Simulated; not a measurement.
# YNiC2 (Amm2): notebook, part 2 of 2

Earlier steps stand in the parts before.

## (3) Relaxation of cell and atoms, revPBE+D4, collinear spin, ferromagnetic start

Contents of input.yaml:

```yaml
crystal:
  lattice:
    - [3.61051776, 0.0, 0.0]
    - [0.0, 2.24279581, 2.99123466]
    - [0.0, -2.24279581, 2.99123466]
  atoms:
    - { symbol: "Y", position: [0.0, 0.00313647, 0.00313647] }
    - { symbol: Ni, position: [0.5, 0.61343209, 0.61343209], spin: 1.0 }
    - { symbol: C, position: [0.5, 0.15059106, 0.45584038] }
    - { symbol: C, position: [0.5, 0.45584038, 0.15059106] }
hamiltonian:
  xc: revpbe
  pseudopotentials: { kind: paw }
  dispersion: d4
magnetization:
  spin_polarized: true
kpoints:
  mp_grid: { grid: [7, 8, 8] }
scf:
  occupations: { method: fermi_dirac, width: 0.05 }
output:
  forces: true
  stress: true
relax:
  f_tol: 0.01
  max_steps: 40
  cell: { stress_tol: 0.05 }
```

Potentials or basis: built-in PAW.

Started as:

```bash
$ dft run input.yaml --threads 2 --pin off --max-ram 5632MiB --backend cpu --events-out ev --progress --plain --runs-dir out
```

Output:

```text
Warning: RAYON_NUM_THREADS=2 ignored (pool sized by the plan → 2); use --threads N
Engine: dft, x86_64-unknown-linux-gnu
Pseudopotentials: kind: paw
Pseudopotential: Y, paw, valence charge 11, recommended cutoff 420 eV (normal), Y.paw
Pseudopotential: Ni, paw, valence charge 18, recommended cutoff 420 eV (normal), Ni.paw
Pseudopotential: C, paw, valence charge 4, recommended cutoff 420 eV (normal), C.paw
Functional definition: revPBE
  parameter kappa = 1.245
  parameter beta = 0.06672455060314922
  exchange = pbe_x(kappa = kappa, mu = beta*pi^2/3)
  correlation = pbe_c(beta = beta)
Crystal: 4 atoms, lattice volume = 48.444 Å³
Basis set: ecut = 420 eV, 955 PW (Γ), exchange–correlation on 50×50×50 points (8 copies of the dense FFT grid, shifted against one another)
Bands: 23, of which v1, the nominal top of the filled ones, is band 19 counted from 1 (18 counted from 0)
Symmetry: 4 space group operations
Space group: Amm2 (ITA 38), of the structure as read, at distance tolerance 3.6e-5 Å
Magnetic group: BNS 38.187 (UNI 285), of the structure as read, at distance tolerance 3.6e-5 Å
k-points: 84 of 448 (time reversal used)
Non-local potential: Y, projectors of the file, l = 0: 3, l = 1: 2, l = 2: 2, l = 3: 1
Non-local potential: Ni, projectors of the file, l = 0: 3, l = 1: 2, l = 2: 3, l = 3: 1
Non-local potential: C, projectors of the file, l = 0: 2, l = 1: 2, l = 2: 1
PAW form: soft (Blöchl's): semilocal exchange-correlation on the pseudo side does not see the compensation charge
PAW frozen core: Y, regenerated for the run's functional, and the local potential with it (the file was generated under x = pbe(κ = 0.804, μ = 0.2195149727645171), c = pbe(β = 0.06672455060314922))
PAW frozen core: Ni, regenerated for the run's functional, and the local potential with it (the file was generated under x = pbe(κ = 0.804, μ = 0.2195149727645171), c = pbe(β = 0.06672455060314922))
PAW frozen core: C, regenerated for the run's functional, and the local potential with it (the file was generated under x = pbe(κ = 0.804, μ = 0.2195149727645171), c = pbe(β = 0.06672455060314922))
PAW one-centre angular grid: Y, 590 points (default); XC on 64 Gauss nodes
PAW one-centre angular grid: Ni, 590 points (default); XC on 64 Gauss nodes
PAW one-centre angular grid: C, 110 points (default); XC on 64 Gauss nodes
[... 149 lines left out ...]
E sigma→0 (E₀):  -10203.825163 eV
Entropy (-TS):   -0.007016 eV (-1.754 meV/atom)
Fermi energy:    14.413961 eV
--- Per-component energies (eV) ---
  E_band       = -392.816200
  E_kinetic    = 769.299443
  E_local      = -5191.250556  (includes V_loc(G=0)·N_el)
  E_nonlocal   = 734.193025
  E_hartree    = 2155.926883
  E_xc         = -357.779762
  E_vxc        = -431.778862  (∫ρ·V_xc dr)
  E_paw        = -4660.337608  (= ΣΔE_a)
  E_vpaw       = -585.133505  (= ΣTr[D̂ρ^β])
  E_aug_tail   = 0.000529  (compensation charges beyond the density's cutoff)
  E_ewald      = -3651.757170
  E_disp       = -2.009901  (pairwise vdW)
  E_core_change = -0.106535  (= ΣΔE_core)
  E_smearing   = -0.007016  (= −TS)
  E_closure    = 0.000000  (closes the sum)
  Σ components = -10203.828671   (vs F -10203.828671, Δ=0.00e0)
--- Forces (eV/Å), atoms counted from 1 ---
  atom   1  Y     -0.00000000     0.00000000    -0.00009981
  atom   2  Ni     0.00000000    -0.00000000     0.00048361
  atom   3  C      0.00000000     0.00092395    -0.00019178
  atom   4  C     -0.00000000    -0.00092395    -0.00019178
  max |Σ_I F_I| component: 2.31e-7 eV/Å
--- Stress (GPa, compression-positive) ---
       -0.001593       0.000000       0.000000
        0.000000      -0.001062      -0.000000
        0.000000      -0.000000      -0.014677
  P = ⅓ Tr σ = -0.0058 GPa (-0.058 kbar)
--- Relaxed structure (6 steps of the walk, 5 accepted, 2 SCFs on fresh bases) ---
  F+E_penalty+E_count = -10203.82867094 eV   max|allowed force component| = 9.239e-4 eV/Å   (the final SCF, on the basis selected at the relaxed cell)
  cell:  # Å, volume = 47.5400 Å³
    - [3.536638671595783, 0.0, 0.0]
    - [0.0, 2.2491099824235983, 2.9883226971601573]
    - [0.0, -2.2491099824235983, 2.9883226971601573]
  atoms:
    - { symbol: Y, position: [0.0, 0.0029389761124782336, 0.0029389761124782336] }
    - { symbol: Ni, position: [0.49999999999999994, 0.6135186066684345, 0.6135186066684345] }
    - { symbol: C, position: [0.49999999999999994, 0.15038650363147704, 0.45615591358761026] }
    - { symbol: C, position: [0.49999999999999994, 0.45615591358761026, 0.15038650363147704] }
```

Run time: 25 s. Hardware: 2 threads of AMD EPYC 9R45 (Zen 5), shared host; peak memory 0.63 GiB.

Results:

| Property | Result |
| --- | --- |
| Free energy | -10203.8287 eV |
| Relaxed volume | 11.88 Å³/atom |
| Relaxed cell | a = 3.537 Å, b = 3.740 Å, c = 3.740 Å, α = 73.93°, β = 90.00°, γ = 90.00° |
| Space group after relaxing (to 0.05 Å) | Amm2 (No. 38) |
| Energy gained by relaxing | 3.4 meV/atom |
| Ionic steps | 7 |
| Pressure after relaxing | 0.0 GPa |
| Net moment | 0.00 μB per cell |
| Absolute moment | 0.00 μB per cell |

Step by step:
```tsv
step	energy change (eV)	largest force (eV/Å)	volume (Å³)
1	0.0000	0.2094	48.44
2	-0.0145	0.0752	47.59
3	-0.0146	0.0425	47.56
4	-0.0147	0.0061	47.55
5	-0.0137	0.0055	47.55
6	-0.0137	0.0010	47.54
7	-0.0137	0.0009	47.54
```

Final structure:
```cif
data_structure
_symmetry_space_group_name_H-M 'P 1'
_symmetry_Int_Tables_number 1
_cell_length_a 3.5366
_cell_length_b 3.7401
_cell_length_c 3.7401
_cell_angle_alpha 73.933
_cell_angle_beta 90.000
_cell_angle_gamma 90.000
_cell_volume 47.54
loop_
_atom_site_label
_atom_site_type_symbol
_atom_site_fract_x
_atom_site_fract_y
_atom_site_fract_z
_atom_site_occupancy
Y1 Y 0.00000 0.00294 0.00294 1
Ni1 Ni 0.50000 0.61352 0.61352 1
C1 C 0.50000 0.15039 0.45616 1
C2 C 0.50000 0.45616 0.15039 1
```

Caveat: the plane-wave basis is chosen anew once the cell has moved, so the energies of steps on either side of that aren't comparable; the PAW data sets come from PBE, with cores solved anew for the run's functional, which leaves a small shift of forces and pressure; the starting moments weren't kept.

## (4) Relaxation of cell and atoms, BLYP+D3(BJ), collinear spin, ferromagnetic start

Edit input.yaml of step 3 so:

```diff
@@ -11,5 +11,5 @@
 hamiltonian:
-  xc: revpbe
+  xc: blyp
   pseudopotentials: { kind: paw }
-  dispersion: d4
+  dispersion: d3bj
 magnetization:
```

Potentials or basis: built-in PAW.

Started as:

```bash
$ dft run input.yaml --threads 2 --pin off --max-ram 5632MiB --backend cpu --events-out ev --progress --plain --runs-dir out
```

Output:

```text
Warning: RAYON_NUM_THREADS=2 ignored (pool sized by the plan → 2); use --threads N
[... 5 set-up lines as earlier in the session ...]
Functional definition: BLYP
  parameter beta = 0.0042
  parameter a = 0.04918
  parameter b = 0.132
  parameter c = 0.2533
  parameter d = 0.349
  exchange = b88_x(beta = beta)
  correlation = lyp_c(a = a, b = b, c = c, d = d)
Crystal: 4 atoms, lattice volume = 48.444 Å³
Basis set: ecut = 420 eV, 955 PW (Γ), exchange–correlation on 50×50×50 points (8 copies of the dense FFT grid, shifted against one another)
Bands: 23, of which v1, the nominal top of the filled ones, is band 19 counted from 1 (18 counted from 0)
[... 2 set-up lines as earlier in the session ...]
Magnetic group: BNS 38.187 (UNI 285), of the structure as read, at distance tolerance 3.6e-5 Å
k-points: 84 of 448 (time reversal used)
[... 8 set-up lines as earlier in the session ...]
[... 155 lines left out ...]
Free energy (F): -10217.182322 eV
Harris-Foulkes:  -10217.182322 eV  (|F-HF|=3.64e-12)
Internal energy: -10217.175021 eV  (E = F + TS)
E sigma→0 (E₀):  -10217.178672 eV
Entropy (-TS):   -0.007301 eV (-1.825 meV/atom)
Fermi energy:    14.685089 eV
--- Per-component energies (eV) ---
  E_band       = -382.866922
  E_kinetic    = 772.811918
  E_local      = -5219.050162  (includes V_loc(G=0)·N_el)
  E_nonlocal   = 734.565780
  E_hartree    = 2170.147466
  E_xc         = -351.644436
  E_vxc        = -423.558477  (∫ρ·V_xc dr)
  E_paw        = -4681.335147  (= ΣΔE_a)
  E_vpaw       = -587.931486  (= ΣTr[D̂ρ^β])
  E_aug_tail   = 0.000442  (compensation charges beyond the density's cutoff)
  E_ewald      = -3639.969309
  E_disp       = -2.786296  (pairwise vdW)
  E_core_change = 0.084723  (= ΣΔE_core)
  E_smearing   = -0.007301  (= −TS)
  E_closure    = -0.000000  (closes the sum)
  Σ components = -10217.182322   (vs F -10217.182322, Δ=0.00e0)
--- Forces (eV/Å), atoms counted from 1 ---
  atom   1  Y     -0.00000000     0.00000000     0.00080022
  atom   2  Ni     0.00000000     0.00000000     0.00047826
  atom   3  C     -0.00000000     0.00131117    -0.00063802
  atom   4  C      0.00000000    -0.00131117    -0.00063802
  max |Σ_I F_I| component: 2.43e-6 eV/Å
--- Stress (GPa, compression-positive) ---
       -0.000077      -0.000000       0.000000
       -0.000000      -0.006013      -0.000000
        0.000000      -0.000000      -0.003963
  P = ⅓ Tr σ = -0.0034 GPa (-0.034 kbar)
--- Relaxed structure (7 steps of the walk, 6 accepted, 2 SCFs on fresh bases) ---
  F+E_penalty+E_count = -10217.18232210 eV   max|allowed force component| = 1.311e-3 eV/Å   (the final SCF, on the basis selected at the relaxed cell)
  cell:  # Å, volume = 47.9768 Å³
    - [3.5501550476696875, 0.0, 0.0]
    - [0.0, 2.2467385595629534, 3.0074730457117997]
    - [0.0, -2.2467385595629534, 3.0074730457117997]
  atoms:
    - { symbol: Y, position: [0.0, 0.0016147854430576503, 0.0016147854430576503] }
    - { symbol: Ni, position: [0.5, 0.6144200081438395, 0.6144200081438395] }
    - { symbol: C, position: [0.5, 0.15203383994742653, 0.4549313664656765] }
    - { symbol: C, position: [0.5, 0.4549313664656765, 0.15203383994742653] }
```

Run time: 27 s. Hardware: 2 threads of AMD EPYC 9R45 (Zen 5), shared host; peak memory 0.64 GiB.

What came out:

```
Free energy                            : -10217.1823 eV
Relaxed volume                         : 11.99 Å³/atom
Relaxed cell                           : a = 3.550 Å, b = 3.754 Å, c = 3.754 Å, α = 73.52°, β = 90.00°, γ = 90.00°
Space group after relaxing (to 0.05 Å) : Amm2 (No. 38)
Energy gained by relaxing              : 2.5 meV/atom
Ionic steps                            : 8
Pressure after relaxing                : 0.0 GPa
Net moment                             : 0.00 μB per cell
Absolute moment                        : 0.00 μB per cell
```

The path:
```
step  energy change (eV)  largest force (eV/Å)  volume (Å³)
   1              0.0000                0.2723        48.44
   2             -0.0102                0.1298        47.87
   3             -0.0106                0.0510        48.02
   4             -0.0108                0.0320        47.98
   5             -0.0108                0.0007        47.99
   6             -0.0102                0.0005        47.99
   7             -0.0102                0.0015        47.98
   8             -0.0102                0.0015        47.98
```

Final structure:
```cif
data_structure
_symmetry_space_group_name_H-M 'P 1'
_symmetry_Int_Tables_number 1
_cell_length_a 3.5502
_cell_length_b 3.7540
_cell_length_c 3.7540
_cell_angle_alpha 73.523
_cell_angle_beta 90.000
_cell_angle_gamma 90.000
_cell_volume 47.98
loop_
_atom_site_label
_atom_site_type_symbol
_atom_site_fract_x
_atom_site_fract_y
_atom_site_fract_z
_atom_site_occupancy
Y1 Y 0.00000 0.00161 0.00161 1
Ni1 Ni 0.50000 0.61442 0.61442 1
C1 C 0.50000 0.15203 0.45493 1
C2 C 0.50000 0.45493 0.15203 1
```

Caveat: the plane-wave basis is chosen anew once the cell has moved, so the energies of steps on either side of that aren't comparable; the PAW data sets come from PBE, with cores solved anew for the run's functional, which leaves a small shift of forces and pressure; the starting moments weren't kept.

## (5) Relaxation of cell and atoms, LDA, collinear spin, ferromagnetic start

Edit input.yaml of step 4 so:

```diff
@@ -11,5 +11,4 @@
 hamiltonian:
-  xc: blyp
+  xc: lda
   pseudopotentials: { kind: paw }
-  dispersion: d3bj
 magnetization:
@@ -23,2 +22,6 @@
   stress: true
+  write_density: true
+  write_potential: true
+  elf: true
+  volumetric_format: npy
 relax:
```

Started as:

```bash
$ dft run input.yaml --threads 2 --pin off --max-ram 5632MiB --backend cpu --events-out ev --progress --plain --runs-dir out
```

Run time: 78 s. Hardware: 2 threads of Intel Xeon Platinum 8488C (Sapphire Rapids), shared host; peak memory 0.59 GiB.

Results (log left out):

```yaml
Free_energy: -10006.6630 eV
Relaxed_volume: 11.51 Å³/atom
Relaxed_cell: a = 3.524 Å, b = 3.685 Å, c = 3.685 Å, α = 74.25°, β = 90.00°, γ = 90.00°
Space_group_after_relaxing_to_0.05_Å: Amm2 (No. 38)
Energy_gained_by_relaxing: 16.0 meV/atom
Ionic_steps: 9
Pressure_after_relaxing: 0.0 GPa
Band_gap_on_the_k_mesh: none (metal or under the smearing width)
Net_moment: 0.00 μB per cell
Absolute_moment: 0.00 μB per cell
```

Step by step:
| step | energy change (eV) | largest force (eV/Å) | volume (Å³) |
| --- | --- | --- | --- |
| 1 | 0.0000 | 0.1096 | 48.44 |
| 2 | -0.0474 | 0.1616 | 45.32 |
| 3 | -0.0673 | 0.0513 | 46.14 |
| 4 | -0.0678 | 0.0279 | 46.09 |
| 5 | -0.0679 | 0.0576 | 46.07 |
| 6 | -0.0679 | 0.0012 | 46.08 |
| 7 | -0.0642 | 0.0017 | 46.08 |
| 8 | -0.0642 | 0.0003 | 46.05 |
| 9 | -0.0641 | 0.0003 | 46.05 |

Final structure:
```yaml
crystal:
  lattice:
    - [3.52374, 0.00000, 0.00000]
    - [0.00000, 2.22398, 2.93779]
    - [0.00000, -2.22398, 2.93779]
  atoms:
    - { symbol: Y, position: [0.00000, 0.00334, 0.00334] }
    - { symbol: Ni, position: [0.50000, 0.61362, 0.61362] }
    - { symbol: C, position: [0.50000, 0.14964, 0.45640] }
    - { symbol: C, position: [0.50000, 0.45640, 0.14964] }
```

Levels at points of the mesh, in eV from the Fermi level:
Spin up:
```csv
k point,band 14,band 15,band 16,band 17,band 18,band 19,band 20,band 21,band 22,band 23
"(0.00, 0.00, 0.00)",-3.74,-2.85,-2.47,-2.21,-1.30,0.38,0.47,1.89,3.72,3.92
"(0.00, 0.00, -0.50)",-4.06,-3.10,-2.78,-2.17,-1.65,0.12,1.37,2.51,3.72,4.28
"(0.00, -0.50, -0.50)",-3.88,-3.65,-3.41,-2.37,-1.20,1.40,1.79,2.82,3.80,4.42
```
Spin down:
```tsv
k point	band 16	band 17	band 18	band 19	band 20	band 21
(0.00, 0.00, 0.00)	-2.47	-2.21	-1.30	0.38	0.47	1.89
(0.00, 0.00, -0.50)	-2.78	-2.17	-1.65	0.12	1.37	2.51
(0.00, -0.50, -0.50)	-3.41	-2.37	-1.20	1.40	1.79	2.82
```

Caveat: the plane-wave basis is chosen anew once the cell has moved, so the energies of steps on either side of that aren't comparable; the pressure holds a Pulay correction of +0.3 GPa for the finite cutoff; the PAW data sets come from PBE, with cores solved anew for the run's functional, which leaves a small shift of forces and pressure; the starting moments weren't kept.

## (6) The runs side by side

| level | pressure (GPa) | moment (μB) | relaxed volume (Å³/atom) |
| --- | --- | --- | --- |
| revPBE+D3(BJ) | 0.0 | 0.00 | 11.80 |
| revPBE+D4 | 0.0 | 0.00 | 11.88 |
| BLYP+D3(BJ) | 0.0 | 0.00 | 11.99 |
| LDA | 0.0 | 0.00 | 11.51 |

Alike in all rows: task relaxation of cell and atoms; potentials or basis built-in PAW; spin collinear, ferromagnetic start; cell relaxed; k mesh 7 × 8 × 8; cutoff (eV) 420; smearing fermi-dirac 0.05 eV.

Caveats: the plane-wave basis is chosen anew once the cell has moved, so the energies of steps on either side of that aren't comparable; the PAW data sets come from PBE, with cores solved anew for the run's functional, which leaves a small shift of forces and pressure; the starting moments weren't kept.

Total energies depend on the potentials used, so only differences within one code and one set of settings carry meaning.
